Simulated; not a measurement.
# CoH: energy of spin spirals

Is the ferromagnetic state of CoH stable against spirals with wavevectors from Γ to K? The runs shown use PAW.

Method: DFT, PBE, PAW with the program's default frozen-core files, scalar-relativistic.

**1. The starting structure**

The structure is cubic, space group Fm-3m (No. 225). Conventional cell: a = 3.686 Å, b = 3.686 Å, c = 3.686 Å, α = 90.00°, β = 90.00°, γ = 90.00°. Co (site symmetry m-3m) is surrounded by 6 H at 1.84 Å. H (site symmetry m-3m) is surrounded by 6 Co at 1.84 Å.

Coordinates:

```cif
data_structure
_symmetry_space_group_name_H-M 'Fm-3m'
_symmetry_Int_Tables_number 225
_cell_length_a 3.6859
_cell_length_b 3.6859
_cell_length_c 3.6859
_cell_angle_alpha 90.000
_cell_angle_beta 90.000
_cell_angle_gamma 90.000
_cell_volume 50.08
loop_
_atom_site_label
_atom_site_type_symbol
_atom_site_symmetry_multiplicity
_atom_site_Wyckoff_symbol
_atom_site_fract_x
_atom_site_fract_y
_atom_site_fract_z
_atom_site_occupancy
Co1 Co 4 a 0.00000 0.00000 0.00000 1
H1 H 4 b 0.50000 0.00000 0.00000 1
```

The file gives the conventional cell by its symmetry; the runs use the cell typed in the input.

Atoms are numbered in the order of the input: Co1, H2.

**2. Free moments from the typed start, PAW**

File input.yaml:

```yaml
crystal:
  lattice:
    - [0.0, 1.84296171, 1.84296171]
    - [1.84296171, 0.0, 1.84296171]
    - [1.84296171, 1.84296171, 0.0]
  atoms:
    - { symbol: Co, position: [0.0, 0.0, 0.0], spin: 2.0 }
    - { symbol: H, position: [0.5, 0.5, 0.5] }
magnetization:
  spin_polarized: true
kpoints:
  mp_grid: { grid: [16, 16, 16] }
scf:
  occupations: { method: fermi_dirac, width: 0.05 }
  lower_state_search: "off"
hamiltonian:
  xc: pbe
  pseudopotentials: { kind: paw }
output:
  forces: true
  stress: true
  eigenvalues: true
```

Started as:

```bash
$ dft run input.yaml --threads 2 --pin off --max-ram 5120MiB --backend cpu --events-out ev --progress --plain --runs-dir out
```

Log, cut to the lines that bear on the results:

```text
[...]
Pseudopotentials: kind: paw
Pseudopotential: Co, paw, valence charge 17, recommended cutoff 420 eV (normal)
Pseudopotential: H, paw, valence charge 1, recommended cutoff 420 eV (normal)
Functional definition: PBE
[...]
Crystal: 2 atoms, lattice volume = 12.519 Å³
Basis set: ecut = 420 eV, 259 PW (Γ), exchange–correlation on 36×36×36 points (8 copies of the dense FFT grid, shifted against one another)
Bands: 14, of which v1, the nominal top of the filled ones, is band 9 counted from 1 (8 counted from 0)
Symmetry: 48 space group operations
Space group: Fm-3m (ITA 225), of the structure as read, at distance tolerance 2.3e-5 Å
Magnetic group: BNS 225.116 (UNI 1618), of the structure as read, at distance tolerance 2.3e-5 Å
k-points: 145 of 4096
[...]
Starting moments: Σ|m| = 2 μB on 1 of 2 sites
[...]
SCF iter   1: F=—  HF=-5141.868493 eV  |F-HF|=—  |Δ(HF+E_count)|=         —  Δρ=4.71e-2 (↑4.71e-2 ↓3.87e-2)  dr2=9.72e-2  dr2_m=1.79e-1  M=1.415 μB ∫|m|=1.492 μB  β_m=0.30  ethr=5.41e-4  ⟨swp⟩=1.0  Hψ=25474  notcnv=0
[...]
spin-set hold released at iteration 8 (site moments contracting): the magnetisation degrees of freedom join the quasi-Newton model from the next iteration; the mixer history was flushed
[...]
SCF iter  15: F=-5141.960332 eV  HF=-5141.960332 eV  |F-HF|=2.44e-10  |Δ(HF+E_count)|=   1.53e-8  Δρ=3.09e-6 (↑2.64e-6 ↓3.09e-6)  dr2=4.45e-10  dr2_m=5.89e-10  M=1.177 μB ∫|m|=1.311 μB  ethr=2.08e-11  ⟨swp⟩=1.3  Hψ=12117  notcnv=0
[...]
SCF converged after 15 iterations
Magnetization: 1.1766 μB (9.5883 up, 8.4117 down)
Absolute magnetization: 1.3107 μB (∫|ρ↑−ρ↓|, with the PAW one-centre terms)
Spin contamination: 0.0153 ħ² per cell (⟨S²⟩ above its minimum at these occupations)
Per-site moments (μB) at R_I (Å): [(1.1700945524781685, 0.760221705375), (-0.021485310201882032, 0.760221705375)]
Free energy (F): -5141.960332 eV
[...]
E sigma→0 (E₀):  -5141.955520 eV
Entropy (-TS):   -0.009624 eV (-4.812 meV/atom)
Fermi energy:    17.808774 eV
[...]
--- Forces (eV/Å), atoms counted from 1 ---
  atom   1  Co    -0.00000000     0.00000000     0.00000000
  atom   2  H      0.00000000     0.00000000    -0.00000000
[...]
--- Stress (GPa, compression-positive) ---
        2.843373      -0.000000      -0.000000
       -0.000000       2.843373       0.000000
       -0.000000      -0.000000       2.843373
  P = ⅓ Tr σ = 2.8434 GPa (28.434 kbar)
--- Band table (eV; the first three rows and the last of 290) ---
  k-point 0 ↑: bands = ["-78.0409", "-41.2214", "-41.2214", "-41.2214", "5.2099", "15.1025", "15.1025", "15.1025", "16.2020", "16.2020", "32.4677", "38.2760", "38.7534", "38.7534"]
[...]
```

It took 3.1 s on 2 threads of Arm Neoverse V1, shared host; peak memory 0.29 GiB.

In short: total moment 1.18 μB; site moments Co1 1.17, H2 -0.02 μB; pressure 2.84 GPa; no gap.

**3. Spiral at q = 0, PAW**

input.yaml, as its differences from that of step 2:

```diff
@@ -6,6 +6,7 @@
   atoms:
-    - { symbol: Co, position: [0.0, 0.0, 0.0], spin: 2.0 }
+    - { symbol: Co, position: [0.0, 0.0, 0.0], spin: 1.2, spin_axis: [1.0, 0.0, 0.0] }
     - { symbol: H, position: [0.5, 0.5, 0.5] }
 magnetization:
-  spin_polarized: true
+  noncollinear: true
+  spin_spiral: { q: [0.0, 0.0, 0.0] }
 kpoints:
@@ -19,4 +20,2 @@
 output:
-  forces: true
-  stress: true
-  eigenvalues: true
+  eigenvalues: false
```

Started as:

```bash
$ dft run input.yaml --threads 2 --pin off --max-ram 5120MiB --backend cpu --events-out ev --progress --plain --runs-dir out
```

Log, cut to the lines that bear on the results:

```text
settings of this run that can trade accuracy for cost: output.eigenvalues: false. Do not mix this run's numbers with those of runs without the same settings; the input reference describes each key
[...]
[... 4 set-up lines as earlier in the session ...]
[...]
Crystal: 2 atoms, lattice volume = 12.519 Å³
Basis set: ecut = 420 eV, 259 PW (Γ)
Bands: 26, of which v1, the nominal top of the filled ones, is band 18 counted from 1 (17 counted from 0)
[... 1 set-up line as earlier in the session ...]
k-points: 145 of 4096
Spin spiral: q = (0, 0, 0) of the reciprocal vectors; moments are told in the frame that turns with it, a site's in that at the site
[...]
Starting moments: Σ|m| = 1.2 μB on 1 of 2 sites
[...]
SCF iter  13: F=-5141.960335 eV  HF=-5141.960335 eV  |F-HF|=3.87e-10  |Δ(HF+E_count)|=   9.07e-8  Δρ=7.96e-6  dr2=1.67e-9  dr2_m=1.82e-9  ethr=1.13e-10  |M|=1.18e0 ∫|m|=1.31e0 μB  |m|>n=0.0e0 m-floor=0.0e0 τ_xc=1.1e-10 mc-row=0.0e0  ⟨swp⟩=1.0  Hψ=10751  notcnv=0
[...]
SCF converged after 13 iterations
Magnetization: |M| = 1.1766 μB,  M = (+1.1766, -0.0000, +0.0000) μB
Absolute magnetization: 1.3108 μB (∫|m|, with the PAW one-centre terms)
  site 0: m = (+1.1701, -0.0000, +0.0000) μB, |m| = 1.1701 μB  (R = 0.76 Å)
  site 1: m = (-0.0215, +0.0000, +0.0000) μB, |m| = 0.0215 μB  (R = 0.76 Å)
Free energy (F): -5141.960335 eV
[...]
E sigma→0 (E₀):  -5141.955523 eV
Entropy (-TS):   -0.009624 eV (-4.812 meV/atom)
Fermi energy:    17.808820 eV
[...]
settings of this run that can trade accuracy for cost: output.eigenvalues: false. Do not mix this run's numbers with those of runs without the same settings; the input reference describes each key
```

It took 11 s on 2 threads of Arm Neoverse V1, shared host; peak memory 0.35 GiB.

In short: moment of the cell in the turning frame 1.18 μB; moments (x, y, z) Co1 (1.17, 0.00, 0.00) μB.

**4. Spiral at 0.167 of the way from Γ to K, PAW**

input.yaml, as its differences from that of step 3:

```diff
@@ -10,5 +10,5 @@
   noncollinear: true
-  spin_spiral: { q: [0.0, 0.0, 0.0] }
+  spin_spiral: { q: [0.0625, 0.0625, 0.125] }
 kpoints:
-  mp_grid: { grid: [16, 16, 16] }
+  mp_grid: { grid: [16, 16, 16], shift: [0.5, 0.5, 0.0] }
 scf:
```

Started as:

```bash
$ dft run input.yaml --threads 2 --pin off --max-ram 5120MiB --backend cpu --events-out ev --progress --plain --runs-dir out
```

Log, cut to the lines that bear on the results:

```text
settings of this run that can trade accuracy for cost: output.eigenvalues: false. Do not mix this run's numbers with those of runs without the same settings; the input reference describes each key
[...]
[... 4 set-up lines as earlier in the session ...]
[...]
Crystal: 2 atoms, lattice volume = 12.519 Å³
Basis set: ecut = 420 eV, 259 PW (Γ)
Bands: 26, of which v1, the nominal top of the filled ones, is band 18 counted from 1 (17 counted from 0)
Symmetry: 4 space group operations
k-points: 620 of 4096
Spin spiral: q = (0.0625, 0.0625, 0.125) of the reciprocal vectors; moments are told in the frame that turns with it, a site's in that at the site
[...]
Starting moments: Σ|m| = 1.2 μB on 1 of 2 sites
[...]
SCF iter  14: F=-5141.945046 eV  HF=-5141.945046 eV  |F-HF|=3.96e-9  |Δ(HF+E_count)|=   2.63e-7  Δρ=1.35e-5  dr2=4.00e-10  dr2_m=5.28e-9  ethr=1.70e-10  |M|=1.16e0 ∫|m|=1.29e0 μB  |m|>n=0.0e0 m-floor=0.0e0 τ_xc=2.5e-3 mc-row=0.0e0  ⟨swp⟩=3.0  Hψ=33113  notcnv=0
[...]
SCF converged after 14 iterations
Magnetization: |M| = 1.1559 μB,  M = (+1.1559, -0.0000, +0.0000) μB
Absolute magnetization: 1.2906 μB (∫|m|, with the PAW one-centre terms)
  site 0: m = (+1.1496, -0.0000, +0.0000) μB, |m| = 1.1496 μB  (R = 0.76 Å)
  site 1: m = (-0.0201, +0.0000, +0.0000) μB, |m| = 0.0201 μB  (R = 0.76 Å)
Free energy (F): -5141.945046 eV
[...]
E sigma→0 (E₀):  -5141.939610 eV
Entropy (-TS):   -0.010873 eV (-5.436 meV/atom)
Fermi energy:    17.789731 eV
[...]
settings of this run that can trade accuracy for cost: output.eigenvalues: false. Do not mix this run's numbers with those of runs without the same settings; the input reference describes each key
```

Wall time 46 s (2 threads of Arm Neoverse V1, shared host); peak memory 0.63 GiB.

Result: moment of the cell in the turning frame 1.16 μB; moments (x, y, z) Co1 (1.15, 0.00, 0.00) μB.

**5. Spiral at 0.333 of the way from Γ to K, PAW**

input.yaml, as its differences from that of step 4:

```diff
@@ -10,5 +10,5 @@
   noncollinear: true
-  spin_spiral: { q: [0.0625, 0.0625, 0.125] }
+  spin_spiral: { q: [0.125, 0.125, 0.25] }
 kpoints:
-  mp_grid: { grid: [16, 16, 16], shift: [0.5, 0.5, 0.0] }
+  mp_grid: { grid: [16, 16, 16] }
 scf:
```

Started as:

```bash
$ dft run input.yaml --threads 2 --pin off --max-ram 5120MiB --backend cpu --events-out ev --progress --plain --runs-dir out
```

Log, cut to the lines that bear on the results:

```text
settings of this run that can trade accuracy for cost: output.eigenvalues: false. Do not mix this run's numbers with those of runs without the same settings; the input reference describes each key
[...]
[... 4 set-up lines as earlier in the session ...]
[...]
Crystal: 2 atoms, lattice volume = 12.519 Å³
Basis set: ecut = 420 eV, 259 PW (Γ)
Bands: 26, of which v1, the nominal top of the filled ones, is band 18 counted from 1 (17 counted from 0)
[... 1 set-up line as earlier in the session ...]
k-points: 621 of 4096
Spin spiral: q = (0.125, 0.125, 0.25) of the reciprocal vectors; moments are told in the frame that turns with it, a site's in that at the site
[...]
Starting moments: Σ|m| = 1.2 μB on 1 of 2 sites
[...]
SCF iter  14: F=-5141.910749 eV  HF=-5141.910749 eV  |F-HF|=1.35e-9  |Δ(HF+E_count)|=   2.93e-7  Δρ=1.46e-5  dr2=5.85e-9  dr2_m=5.67e-9  ethr=1.79e-10  |M|=1.08e0 ∫|m|=1.22e0 μB  |m|>n=0.0e0 m-floor=0.0e0 τ_xc=3.6e-3 mc-row=0.0e0  ⟨swp⟩=3.0  Hψ=41060  notcnv=0
[...]
SCF converged after 14 iterations
Magnetization: |M| = 1.0820 μB,  M = (+1.0820, +0.0000, +0.0000) μB
Absolute magnetization: 1.2178 μB (∫|m|, with the PAW one-centre terms)
  site 0: m = (+1.0810, +0.0000, +0.0000) μB, |m| = 1.0810 μB  (R = 0.76 Å)
  site 1: m = (-0.0165, -0.0000, +0.0000) μB, |m| = 0.0165 μB  (R = 0.76 Å)
Free energy (F): -5141.910749 eV
[...]
E sigma→0 (E₀):  -5141.904658 eV
Entropy (-TS):   -0.012183 eV (-6.091 meV/atom)
Fermi energy:    17.754663 eV
[...]
settings of this run that can trade accuracy for cost: output.eigenvalues: false. Do not mix this run's numbers with those of runs without the same settings; the input reference describes each key
```

Run time: 50 s. Hardware: 2 threads of Arm Neoverse V1, shared host; peak memory 0.63 GiB.

Result: moment of the cell in the turning frame 1.08 μB; moments (x, y, z) Co1 (1.08, 0.00, 0.00) μB.

**6. Spiral at 0.5 of the way from Γ to K, PAW**

input.yaml, as its differences from that of step 5:

```diff
@@ -10,5 +10,5 @@
   noncollinear: true
-  spin_spiral: { q: [0.125, 0.125, 0.25] }
+  spin_spiral: { q: [0.1875, 0.1875, 0.375] }
 kpoints:
-  mp_grid: { grid: [16, 16, 16] }
+  mp_grid: { grid: [16, 16, 16], shift: [0.5, 0.5, 0.0] }
 scf:
```

Started as:

```bash
$ dft run input.yaml --threads 2 --pin off --max-ram 5120MiB --backend cpu --events-out ev --progress --plain --runs-dir out
```

Log, cut to the lines that bear on the results:

```text
settings of this run that can trade accuracy for cost: output.eigenvalues: false. Do not mix this run's numbers with those of runs without the same settings; the input reference describes each key
[...]
[... 4 set-up lines as earlier in the session ...]
[...]
Crystal: 2 atoms, lattice volume = 12.519 Å³
Basis set: ecut = 420 eV, 259 PW (Γ)
Bands: 26, of which v1, the nominal top of the filled ones, is band 18 counted from 1 (17 counted from 0)
[... 1 set-up line as earlier in the session ...]
k-points: 620 of 4096
Spin spiral: q = (0.1875, 0.1875, 0.375) of the reciprocal vectors; moments are told in the frame that turns with it, a site's in that at the site
[...]
Starting moments: Σ|m| = 1.2 μB on 1 of 2 sites
[...]
SCF iter  16: F=-5141.871569 eV  HF=-5141.871569 eV  |F-HF|=3.80e-10  |Δ(HF+E_count)|=   1.95e-9  Δρ=6.68e-6  dr2=1.98e-10  dr2_m=1.34e-9  ethr=6.80e-11  |M|=9.60e-1 ∫|m|=1.10e0 μB  |m|>n=0.0e0 m-floor=0.0e0 τ_xc=3.4e-3 mc-row=0.0e0  ⟨swp⟩=1.3  Hψ=43783  notcnv=0
[...]
SCF converged after 16 iterations
Magnetization: |M| = 0.9602 μB,  M = (+0.9602, -0.0000, +0.0000) μB
Absolute magnetization: 1.0960 μB (∫|m|, with the PAW one-centre terms)
  site 0: m = (+0.9701, -0.0000, +0.0000) μB, |m| = 0.9701 μB  (R = 0.76 Å)
  site 1: m = (-0.0114, +0.0000, +0.0000) μB, |m| = 0.0114 μB  (R = 0.76 Å)
Free energy (F): -5141.871569 eV
[...]
E sigma→0 (E₀):  -5141.864514 eV
Entropy (-TS):   -0.014110 eV (-7.055 meV/atom)
Fermi energy:    17.704824 eV
[...]
settings of this run that can trade accuracy for cost: output.eigenvalues: false. Do not mix this run's numbers with those of runs without the same settings; the input reference describes each key
```

Wall time 61 s (2 threads of Arm Neoverse V1, shared host); peak memory 0.64 GiB.

Read from it: moment of the cell in the turning frame 0.96 μB; moments (x, y, z) Co1 (0.97, 0.00, 0.00) μB.

**7. Spiral at 0.667 of the way from Γ to K, PAW**

input.yaml, as its differences from that of step 6:

```diff
@@ -10,5 +10,5 @@
   noncollinear: true
-  spin_spiral: { q: [0.1875, 0.1875, 0.375] }
+  spin_spiral: { q: [0.25, 0.25, 0.5] }
 kpoints:
-  mp_grid: { grid: [16, 16, 16], shift: [0.5, 0.5, 0.0] }
+  mp_grid: { grid: [16, 16, 16] }
 scf:
```

Started as:

```bash
$ dft run input.yaml --threads 2 --pin off --max-ram 5120MiB --backend cpu --events-out ev --progress --plain --runs-dir out
```

Log, cut to the lines that bear on the results:

```text
settings of this run that can trade accuracy for cost: output.eigenvalues: false. Do not mix this run's numbers with those of runs without the same settings; the input reference describes each key
[...]
[... 4 set-up lines as earlier in the session ...]
[...]
Crystal: 2 atoms, lattice volume = 12.519 Å³
Basis set: ecut = 420 eV, 259 PW (Γ)
Bands: 26, of which v1, the nominal top of the filled ones, is band 18 counted from 1 (17 counted from 0)
[... 1 set-up line as earlier in the session ...]
k-points: 621 of 4096
Spin spiral: q = (0.25, 0.25, 0.5) of the reciprocal vectors; moments are told in the frame that turns with it, a site's in that at the site
[...]
Starting moments: Σ|m| = 1.2 μB on 1 of 2 sites
[...]
SCF iter  18: F=-5141.835879 eV  HF=-5141.835880 eV  |F-HF|=1.31e-8  |Δ(HF+E_count)|=   2.90e-8  Δρ=2.11e-5  dr2=1.23e-8  dr2_m=7.95e-10  ethr=3.21e-11  |M|=7.29e-1 ∫|m|=8.45e-1 μB  |m|>n=0.0e0 m-floor=0.0e0 τ_xc=2.1e-3 mc-row=0.0e0  ⟨swp⟩=2.0  Hψ=54389  notcnv=0
[...]
SCF converged after 18 iterations
Magnetization: |M| = 0.7286 μB,  M = (+0.7286, +0.0000, +0.0000) μB
Absolute magnetization: 0.8455 μB (∫|m|, with the PAW one-centre terms)
  site 0: m = (+0.7471, +0.0000, +0.0000) μB, |m| = 0.7471 μB  (R = 0.76 Å)
  site 1: m = (-0.0046, -0.0000, +0.0000) μB, |m| = 0.0046 μB  (R = 0.76 Å)
Free energy (F): -5141.835879 eV
[...]
E sigma→0 (E₀):  -5141.825451 eV
Entropy (-TS):   -0.020856 eV (-10.428 meV/atom)
Fermi energy:    17.655931 eV
[...]
settings of this run that can trade accuracy for cost: output.eigenvalues: false. Do not mix this run's numbers with those of runs without the same settings; the input reference describes each key
```

Run time: 69 s. Hardware: 2 threads of Arm Neoverse V1, shared host; peak memory 0.66 GiB.

Result: moment of the cell in the turning frame 0.73 μB; moments (x, y, z) Co1 (0.75, 0.00, 0.00) μB.

**8. Spiral at 0.833 of the way from Γ to K, PAW**

input.yaml, as its differences from that of step 7:

```diff
@@ -10,5 +10,5 @@
   noncollinear: true
-  spin_spiral: { q: [0.25, 0.25, 0.5] }
+  spin_spiral: { q: [0.3125, 0.3125, 0.625] }
 kpoints:
-  mp_grid: { grid: [16, 16, 16] }
+  mp_grid: { grid: [16, 16, 16], shift: [0.5, 0.5, 0.0] }
 scf:
```

Started as:

```bash
$ dft run input.yaml --threads 2 --pin off --max-ram 5120MiB --backend cpu --events-out ev --progress --plain --runs-dir out
```

Log, cut to the lines that bear on the results:

```text
settings of this run that can trade accuracy for cost: output.eigenvalues: false. Do not mix this run's numbers with those of runs without the same settings; the input reference describes each key
[...]
[... 4 set-up lines as earlier in the session ...]
[...]
Crystal: 2 atoms, lattice volume = 12.519 Å³
Basis set: ecut = 420 eV, 259 PW (Γ)
Bands: 26, of which v1, the nominal top of the filled ones, is band 18 counted from 1 (17 counted from 0)
[... 1 set-up line as earlier in the session ...]
k-points: 620 of 4096
Spin spiral: q = (0.3125, 0.3125, 0.625) of the reciprocal vectors; moments are told in the frame that turns with it, a site's in that at the site
[...]
Starting moments: Σ|m| = 1.2 μB on 1 of 2 sites
[...]
SCF iter  24: F=-5141.820824 eV  HF=-5141.820824 eV  |F-HF|=2.06e-10  |Δ(HF+E_count)|=   4.57e-9  Δρ=4.52e-6  dr2=2.64e-11  dr2_m=6.22e-10  ethr=1.00e-12  |M|=3.31e-1 ∫|m|=3.86e-1 μB  |m|>n=0.0e0 m-floor=0.0e0 τ_xc=3.4e-4 mc-row=0.0e0  ⟨swp⟩=2.0  Hψ=56505  notcnv=0
[...]
SCF converged after 24 iterations
Magnetization: |M| = 0.3310 μB,  M = (+0.3310, +0.0000, +0.0000) μB
Absolute magnetization: 0.3858 μB (∫|m|, with the PAW one-centre terms)
  site 0: m = (+0.3419, +0.0000, +0.0000) μB, |m| = 0.3419 μB  (R = 0.76 Å)
  site 1: m = (+0.0003, +0.0000, +0.0000) μB, |m| = 0.0003 μB  (R = 0.76 Å)
Free energy (F): -5141.820824 eV
[...]
E sigma→0 (E₀):  -5141.806945 eV
Entropy (-TS):   -0.027758 eV (-13.879 meV/atom)
Fermi energy:    17.579703 eV
[...]
settings of this run that can trade accuracy for cost: output.eigenvalues: false. Do not mix this run's numbers with those of runs without the same settings; the input reference describes each key
```

It took 97 s on 2 threads of Arm Neoverse V1, shared host; peak memory 0.66 GiB.

In short: moment of the cell in the turning frame 0.33 μB; moments (x, y, z) Co1 (0.34, 0.00, 0.00) μB.

**9. Spiral at 1 of the way from Γ to K, PAW**

input.yaml, as its differences from that of step 8:

```diff
@@ -10,5 +10,5 @@
   noncollinear: true
-  spin_spiral: { q: [0.3125, 0.3125, 0.625] }
+  spin_spiral: { q: [0.375, 0.375, 0.75] }
 kpoints:
-  mp_grid: { grid: [16, 16, 16], shift: [0.5, 0.5, 0.0] }
+  mp_grid: { grid: [16, 16, 16] }
 scf:
```

Started as:

```bash
$ dft run input.yaml --threads 2 --pin off --max-ram 5120MiB --backend cpu --events-out ev --progress --plain --runs-dir out
```

Log, cut to the lines that bear on the results:

```text
settings of this run that can trade accuracy for cost: output.eigenvalues: false. Do not mix this run's numbers with those of runs without the same settings; the input reference describes each key
[...]
[... 4 set-up lines as earlier in the session ...]
[...]
Crystal: 2 atoms, lattice volume = 12.519 Å³
Basis set: ecut = 420 eV, 259 PW (Γ)
Bands: 26, of which v1, the nominal top of the filled ones, is band 18 counted from 1 (17 counted from 0)
[... 1 set-up line as earlier in the session ...]
k-points: 621 of 4096
Spin spiral: q = (0.375, 0.375, 0.75) of the reciprocal vectors; moments are told in the frame that turns with it, a site's in that at the site
[...]
Starting moments: Σ|m| = 1.2 μB on 1 of 2 sites
[...]
SCF iter  24: F=-5141.821077 eV  HF=-5141.821077 eV  |F-HF|=6.28e-11  |Δ(HF+E_count)|=   1.92e-8  Δρ=2.45e-6  dr2=3.20e-10  dr2_m=2.08e-10  ethr=1.25e-11  |M|=2.87e-1 ∫|m|=3.41e-1 μB  |m|>n=0.0e0 m-floor=0.0e0 τ_xc=2.5e-4 mc-row=0.0e0  ⟨swp⟩=1.5  Hψ=56727  notcnv=0
[...]
SCF converged after 24 iterations
Magnetization: |M| = 0.2871 μB,  M = (+0.2871, +0.0000, +0.0000) μB
Absolute magnetization: 0.3413 μB (∫|m|, with the PAW one-centre terms)
  site 0: m = (+0.3033, +0.0000, +0.0000) μB, |m| = 0.3033 μB  (R = 0.76 Å)
  site 1: m = (+0.0022, +0.0000, +0.0000) μB, |m| = 0.0022 μB  (R = 0.76 Å)
Free energy (F): -5141.821077 eV
[...]
E sigma→0 (E₀):  -5141.807551 eV
Entropy (-TS):   -0.027052 eV (-13.526 meV/atom)
Fermi energy:    17.575427 eV
[...]
settings of this run that can trade accuracy for cost: output.eigenvalues: false. Do not mix this run's numbers with those of runs without the same settings; the input reference describes each key
```

Wall time 95 s (2 threads of Arm Neoverse V1, shared host); peak memory 0.66 GiB.

Result: moment of the cell in the turning frame 0.29 μB; moments (x, y, z) Co1 (0.30, 0.00, 0.00) μB.

(Continued in part 2 of 2.)
